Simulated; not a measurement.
# CaSi2 (R-3m): a series of runs

The runs below take CaSi2 through single point, with PBE.

All numbers are computed with an electronic-structure code; they aren't measurements. Logs are shortened: lines on timing, memory, paths and dates and some standing lists are left out, and cuts for length are marked.

### Step 1. The crystal as given

Symmetry: R-3m, No. 166, trigonal system. Conventional cell: a = 3.838 Å, b = 3.838 Å, c = 15.836 Å, α = 90.00°, β = 90.00°, γ = 120.00°. Ca (site symmetry -3m) is surrounded by 8 Si at 3.10 to 3.12 Å. Si (site symmetry 3m) is surrounded by 3 Si at 2.41 Å.

The cell is a database's computed one.

### Step 2. Single point, PBE

File input.yaml:

```yaml
crystal:
  lattice:
    - [1.9191307342, 1.108010646, 5.2785132902]
    - [-1.9191307342, 1.108010646, 5.2785132902]
    - [0.0, -2.216021292, 5.2785132902]
  atoms:
    - { symbol: Ca, position: [0.0, 0.0, 0.0] }
    - { symbol: Si, position: [0.19683955, 0.19683955, 0.19683955] }
    - { symbol: Si, position: [0.80316045, 0.80316045, 0.80316045] }
hamiltonian:
  xc: pbe
  pseudopotentials: { kind: paw }
kpoints:
  mp_grid: { grid: [8, 8, 8] }
scf:
  occupations: { method: gaussian, width: 0.024 }
output:
  forces: true
  stress: true
  eigenvalues: true
```

Potentials or basis: built-in PAW.

On the command line:

```bash
> dft run input.yaml --threads 2 --pin off --max-ram 5632MiB --backend cpu --events-out ev --progress --plain --runs-dir out
```

Output:

```text
Warning: RAYON_NUM_THREADS=2 ignored (pool sized by the plan → 2); use --threads N
basis.fft_grid_basis auto: the FFT boxes are laid along the combinations [[1, 0, -1], [0, 1, -1], [0, 0, 1]] of the cell's own vectors, 3.838, 3.838 and 5.725 Å long. The dense box has 27×27×40 points. Along the cell's own vectors, as sized, it would have 40×40×40, 2.19 times as many. Of the 12 symmetry operations that the crystal satisfies within crystal.symmetry.tolerance (time reversal apart; of a slab, those that keep its plane) the dense box along the cell's own vectors carries 12, and the one as laid loses 8 of those. basis.fft_grid_basis: typed keeps the cell's own vectors: state it where this run's energies or levels are differenced outside the engine with another run's, or held beside a run that keeps those vectors.
Engine: dft, x86_64-unknown-linux-gnu
Pseudopotentials: kind: paw
Pseudopotential: Ca, paw, valence charge 10, recommended cutoff 420 eV (normal), Ca.paw
Pseudopotential: Si, paw, valence charge 4, recommended cutoff 420 eV (normal), Si.paw
Functional definition: PBE
  parameter kappa = 0.804
  parameter beta = 0.06672455060314922
  exchange = pbe_x(kappa = kappa, mu = beta*pi^2/3)
  correlation = pbe_c(beta = beta)
Crystal: 3 atoms, lattice volume = 67.346 Å³
Basis set: ecut = 420 eV, 1325 PW (Γ), FFT grids on a1−a3, a2−a3, a3, exchange–correlation on 54×54×80 points (8 copies of the dense FFT grid, shifted against one another)
Bands: 13, of which v1, the nominal top of the filled ones, is band 9 counted from 1 (8 counted from 0)
Symmetry: 12 space group operations
Space group: R-3m (ITA 166), of the structure as read, at distance tolerance 4.1e-5 Å
k-points: 65 of 512
Non-local potential: Ca, projectors of the file, l = 0: 3, l = 1: 2, l = 2: 2
Non-local potential: Si, projectors of the file, l = 0: 2, l = 1: 2, l = 2: 2
PAW form: soft (Blöchl's): semilocal exchange-correlation on the pseudo side does not see the compensation charge
PAW one-centre angular grid: Ca, 110 points (default); XC on 64 Gauss nodes
PAW one-centre angular grid: Si, 110 points (default); XC on 64 Gauss nodes
Initial density: superposition of atomic densities (neutral atoms: chi_scale 0, normalization atom), corrected by the library's trained network
Initial wavefunctions: pseudopotential atomic-orbital guess
Functional: x = pbe(κ = 0.804, μ = 0.2195149727645171), c = pbe(β = 0.06672455060314922)
SCF iter   1: F=—  HF=-3089.628275 eV  |F-HF|=—  |Δ(HF+E_count)|=         —  Δρ=1.82e-3  dr2=4.79e-3  ethr=1.77e-3  ⟨swp⟩=7.9  Hψ=6376  notcnv=0
preconditioner: auto → none  [insulator: Δε(μ)=0.053 eV  Ē_g=6.890 eV  σ=0.024 eV  W_gap=0.57  n_scr=14 (ndim 8)  ℏωp=14.3 eV  f_vac=0.000  D(μ)=1.27/eV (n_scr^D=2)  ε∞_Penn≈5.3]
SCF iter   2: F=—  HF=-3089.628256 eV  |F-HF|=—  |Δ(HF+E_count)|=   1.89e-5  Δρ=1.01e-3  dr2=1.25e-3  ethr=2.66e-5  ⟨swp⟩=2.4  Hψ=1857  notcnv=0  defer=3
SCF iter   3: F=—  HF=-3089.628060 eV  |F-HF|=—  |Δ(HF+E_count)|=   1.96e-4  Δρ=4.97e-4  dr2=1.57e-4  ethr=6.95e-6  ⟨swp⟩=2.2  Hψ=1367  notcnv=0  defer=3
SCF iter   4: F=—  HF=-3089.628143 eV  |F-HF|=—  |Δ(HF+E_count)|=   8.31e-5  Δρ=1.08e-4  dr2=1.08e-5  ethr=8.75e-7  ⟨swp⟩=2.5  Hψ=1100  notcnv=0  defer=3
SCF iter   5: F=—  HF=-3089.628140 eV  |F-HF|=—  |Δ(HF+E_count)|=   2.86e-6  Δρ=1.75e-5  dr2=2.53e-7  ethr=5.99e-8  ⟨swp⟩=2.1  Hψ=1069  notcnv=0  defer=3
SCF iter   6: F=-3089.628140 eV  HF=-3089.628140 eV  |F-HF|=6.41e-9  |Δ(HF+E_count)|=   2.51e-7  Δρ=3.09e-6  dr2=1.15e-8  ethr=5.56e-10  ⟨swp⟩=5.7  Hψ=4096  notcnv=0
SCF 1 converged in 6 iterations: F = -3089.628140 eV  dr2 = 1.15e-8
SCF converged after 6 iterations
Free energy (F): -3089.628140 eV
Harris-Foulkes:  -3089.628140 eV  (|F-HF|=6.41e-9)
Internal energy: -3089.627817 eV  (E = F + TS)
E sigma→0 (E₀):  -3089.627979 eV
Entropy (-TS):   -0.000323 eV (-0.108 meV/atom)
Fermi energy:    7.370700 eV
--- Per-component energies (eV) ---
  E_band       = -127.754130
  E_kinetic    = 358.847555
  E_local      = -839.742595  (includes V_loc(G=0)·N_el)
  E_nonlocal   = 115.292282
  E_hartree    = 286.169486
  E_xc         = -247.991652
  E_vxc        = -265.203304  (∫ρ·V_xc dr)
  E_paw        = -1883.706072  (= ΣΔE_a)
  E_vpaw       = -69.284606  (= ΣTr[D̂ρ^β])
  E_aug_tail   = 0.000007  (compensation charges beyond the density's cutoff)
  E_ewald      = -878.496827
  E_smearing   = -0.000323  (= −TS)
  E_closure    = -0.000000  (closes the sum)
  Σ components = -3089.628140   (vs F -3089.628140, Δ=0.00e0)
--- Forces (eV/Å), atoms counted from 1 ---
  atom   1  Ca    -0.00000000    -0.00000000    -0.00000000
  atom   2  Si     0.00000000     0.00000000     0.12635587
  atom   3  Si     0.00000000    -0.00000000    -0.12635587
  max |Σ_I F_I| component: 4.63e-18 eV/Å
--- Stress (GPa, compression-positive) ---
        0.371477      -0.000000      -0.000000
       -0.000000       0.371477       0.000000
       -0.000000       0.000000       0.355109
  P = ⅓ Tr σ = 0.3660 GPa (3.660 kbar)
--- Band table (eV; the first three rows and the last of 65) ---
  k-point 0: bands = ["-33.7028", "-14.7447", "-14.6912", "-14.6912", "-3.8725", "3.0753", "4.9801", "6.3429", "6.3429", "9.2625", "10.2839", "10.2839", "10.2872"]
  k-point 1: bands = ["-33.7009", "-14.7411", "-14.7129", "-14.6962", "-3.6778", "3.0357", "5.2090", "5.2927", "6.0365", "9.4994", "9.8766", "10.0949", "10.7324"]
  k-point 2: bands = ["-33.6964", "-14.7647", "-14.7323", "-14.7081", "-3.1115", "2.4953", "4.1795", "5.4738", "5.8037", "8.4992", "9.1251", "10.4205", "10.4976"]
  k-point 64: bands = ["-33.7027", "-14.7570", "-14.6914", "-14.6914", "-3.5820", "1.4979", "6.6630", "6.6630", "7.7716", "8.7915", "9.0709", "9.0709", "9.9982"]
```

It took 1.7 s on 2 threads of Intel Xeon Platinum 8259CL at 2.50GHz (Skylake/Cascade Lake), shared host; peak memory 0.4 GiB.

What came out:

* Free energy: -3089.6281 eV
* Pressure: 0.4 GPa
* Largest force: 0.126 eV/Å
* Band gap on the k mesh: none (metal or under the smearing width)

Forces in eV/Å, atoms in the order of the input:
```
Ca   0.000  0.000  0.000
Si   0.000  0.000  0.126
Si   0.000  0.000 -0.126
```

### Step 3. Single point, PBE

Changes to input.yaml since step 2:

```diff
@@ -15,3 +15,3 @@
 scf:
-  occupations: { method: gaussian, width: 0.024 }
+  occupations: { method: gaussian, width: 0.025 }
 output:
@@ -20 +20,5 @@
   eigenvalues: true
+  write_density: true
+  write_potential: true
+  elf: true
+  volumetric_format: npy
```

Potentials or basis: built-in PAW.

On the command line:

```bash
> dft run input.yaml --threads 2 --pin off --max-ram 5632MiB --backend cpu --events-out ev --progress --plain --runs-dir out
```

Wall time 2.1 s (2 threads of Intel Xeon Platinum 8259CL at 2.50GHz (Skylake/Cascade Lake), shared host); peak memory 0.41 GiB.

It converged, with:

| Quantity | Value |
| --- | --- |
| Free energy | -3089.6282 eV |
| Pressure | 0.4 GPa |
| Largest force | 0.126 eV/Å |
| Band gap on the k mesh | none (metal or under the smearing width) |

Forces in eV/Å, atoms in the order of the input:
```
Ca   0.000  0.000  0.000
Si   0.000  0.000  0.126
Si   0.000  0.000 -0.126
```

Levels at points of the mesh, in eV from the Fermi level:
```
              k point  band 7  band 8  band 9  band 10  band 11  band 12
   (0.00, 0.00, 0.00)   -2.39   -1.03   -1.03     1.89     2.91     2.91
  (0.00, 0.00, -0.50)   -2.48   -2.45   -1.78    -0.02     0.75     3.53
 (0.00, -0.50, -0.50)   -3.39   -2.28   -1.84     0.01     2.22     3.08
(-0.50, -0.50, -0.50)   -0.71   -0.71    0.40     1.42     1.70     1.70
```

### Step 4. Single point, PBE

Changes to input.yaml since step 3:

```diff
@@ -15,3 +15,3 @@
 scf:
-  occupations: { method: gaussian, width: 0.025 }
+  occupations: { method: gaussian, width: 0.026 }
 output:
@@ -20,5 +20 @@
   eigenvalues: true
-  write_density: true
-  write_potential: true
-  elf: true
-  volumetric_format: npy
```

On the command line:

```bash
> dft run input.yaml --threads 2 --pin off --max-ram 5632MiB --backend cpu --events-out ev --progress --plain --runs-dir out
```

It took 1.7 s on 2 threads of Intel Xeon Platinum 8259CL at 2.50GHz (Skylake/Cascade Lake), shared host; peak memory 0.4 GiB.

It converged, with:

| Item | Value |
| --- | --- |
| Free energy | -3089.6282 eV |
| Pressure | 0.4 GPa |
| Largest force | 0.126 eV/Å |
| Band gap on the k mesh | none (metal or under the smearing width) |

Forces in eV/Å, atoms in the order of the input:
```
Ca   0.000  0.000  0.000
Si   0.000  0.000  0.126
Si   0.000  0.000 -0.126
```

Levels at points of the mesh, in eV from the Fermi level:
```csv
k point,band 5,band 6,band 7,band 8,band 9,band 10,band 11,band 12,band 13
"(0.00, 0.00, 0.00)",-11.24,-4.30,-2.39,-1.03,-1.03,1.89,2.91,2.91,2.92
"(0.00, 0.00, -0.50)",-8.95,-7.22,-2.48,-2.45,-1.78,-0.02,0.75,3.53,4.00
"(0.00, -0.50, -0.50)",-8.74,-7.32,-3.39,-2.28,-1.84,0.01,2.22,3.08,3.55
"(-0.50, -0.50, -0.50)",-10.95,-5.87,-0.71,-0.71,0.40,1.42,1.70,1.70,2.63
```

### Step 5. Single point, PBE

Changes to input.yaml since step 4:

```diff
@@ -15,3 +15,3 @@
 scf:
-  occupations: { method: gaussian, width: 0.026 }
+  occupations: { method: gaussian, width: 0.027 }
 output:
```

On the command line:

```bash
> dft run input.yaml --threads 2 --pin off --max-ram 5632MiB --backend cpu --events-out ev --progress --plain --runs-dir out
```

It took 1.7 s on 2 threads of Intel Xeon Platinum 8259CL at 2.50GHz (Skylake/Cascade Lake), shared host; peak memory 0.4 GiB.

It converged, with:

```yaml
Free_energy: -3089.6282 eV
Pressure: 0.4 GPa
Largest_force: 0.125 eV/Å
Band_gap_on_the_k_mesh: none (metal or under the smearing width)
```

Forces on the atoms (eV/Å):
```
Ca   0.000  0.000  0.000
Si   0.000  0.000  0.125
Si   0.000  0.000 -0.125
```

Levels at points of the mesh, in eV from the Fermi level:
```csv
k point,band 6,band 7,band 8,band 9,band 10,band 11,band 12,band 13
"(0.00, 0.00, 0.00)",-4.30,-2.39,-1.03,-1.03,1.89,2.91,2.91,2.92
"(0.00, 0.00, -0.50)",-7.22,-2.48,-2.45,-1.78,-0.02,0.75,3.53,4.00
"(0.00, -0.50, -0.50)",-7.32,-3.39,-2.28,-1.84,0.01,2.22,3.08,3.55
"(-0.50, -0.50, -0.50)",-5.87,-0.71,-0.71,0.40,1.42,1.70,1.70,2.63
```

### Step 6. Single point, PBE

Changes to input.yaml since step 5:

```diff
@@ -15,3 +15,3 @@
 scf:
-  occupations: { method: gaussian, width: 0.027 }
+  occupations: { method: gaussian, width: 0.028 }
 output:
```

Potentials or basis: built-in PAW.

On the command line:

```bash
> dft run input.yaml --threads 2 --pin off --max-ram 5632MiB --backend cpu --events-out ev --progress --plain --runs-dir out
```

Run time: 1.6 s. Hardware: 2 threads of Intel Xeon Platinum 8259CL at 2.50GHz (Skylake/Cascade Lake), shared host; peak memory 0.38 GiB.

The run converged. Its results:

- Free energy: -3089.6282 eV
- Pressure: 0.4 GPa
- Largest force: 0.125 eV/Å
- Band gap on the k mesh: none (metal or under the smearing width)

Forces on the atoms (eV/Å):
```
Ca   0.000  0.000  0.000
Si   0.000  0.000  0.125
Si   0.000  0.000 -0.125
```

Levels at points of the mesh, in eV from the Fermi level:
```tsv
k point	band 5	band 6	band 7	band 8	band 9	band 10	band 11	band 12	band 13
(0.00, 0.00, 0.00)	-11.24	-4.30	-2.39	-1.03	-1.03	1.89	2.91	2.91	2.91
(0.00, 0.00, -0.50)	-8.95	-7.22	-2.48	-2.45	-1.78	-0.02	0.75	3.53	4.00
(0.00, -0.50, -0.50)	-8.74	-7.32	-3.39	-2.28	-1.84	0.01	2.22	3.08	3.55
(-0.50, -0.50, -0.50)	-10.95	-5.87	-0.71	-0.71	0.40	1.42	1.70	1.70	2.63
```

### Step 7. Overview

| smearing | gap on the mesh (eV) | pressure (GPa) | largest force (eV/Å) |
| --- | --- | --- | --- |
| gaussian 0.024 eV | none | 0.4 | 0.13 |
| gaussian 0.025 eV | none | 0.4 | 0.13 |
| gaussian 0.026 eV | none | 0.4 | 0.13 |
| gaussian 0.027 eV | none | 0.4 | 0.13 |
| gaussian 0.028 eV | none | 0.4 | 0.12 |

Alike in all rows: task single point; level PBE; potentials or basis built-in PAW; no spin polarisation; cell as given; k mesh 8 × 8 × 8; cutoff (eV) 420.

Every run on the cell as given and a fine mesh finds a metal.

Absolute energies hang on the potentials; compare differences alone.
